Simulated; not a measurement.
# CsAu: the cost of one run

Method: DFT, PBE, plane-wave PAW, default files, scalar-relativistic.

1 further run of the same task is left out (set aside as unsound or not needed).

### 1 The structure to begin with

It takes space group Pm-3m (No. 221, cubic). Conventional cell: a = 4.258 Å, b = 4.258 Å, c = 4.258 Å, α = 90.00°, β = 90.00°, γ = 90.00°. Around Cs (site symmetry m-3m) lie 8 Au at 3.69 Å. Au (site symmetry m-3m) is surrounded by 8 Cs at 3.69 Å.

Structure file:

```
CELL_PARAMETERS angstrom
4.25800 0.00000 0.00000
0.00000 4.25800 0.00000
0.00000 0.00000 4.25800
ATOMIC_POSITIONS crystal
Cs 0.50000 0.50000 0.50000
Au 0.00000 0.00000 0.00000
```

### 2 Relaxation of the positions

The input, input.yaml:

```yaml
crystal:
  lattice:
    - [4.258, 0.0, 0.0]
    - [0.0, 4.258, 0.0]
    - [0.0, 0.0, 4.258]
  atoms:
    - { symbol: Cs, position: [0.5, 0.5, 0.5] }
    - { symbol: Au, position: [0.0, 0.0, 0.0] }
kpoints:
  mp_grid: { grid: [7, 7, 7] }
scf:
  occupations: { method: fermi_dirac, width: 0.05 }
hamiltonian:
  xc: pbe
  pseudopotentials: { kind: paw }
output:
  forces: true
  stress: true
  populations: true
  efg:
    quadrupole_moments_barn: { Cs: -0.00343, Au: 0.547 }
    contact_densities: true
relax:
  f_tol: 0.02
  max_steps: 60
```

On the command line:

```sh
> dft run input.yaml --threads 1 --pin off --max-ram 2560MiB --backend cpu --events-out ev --progress --plain --runs-dir out
```

What time and memory should one allow on 1 thread of Arm Neoverse V1, shared host?

About 4.8 s, with a peak of 0.41 GiB.
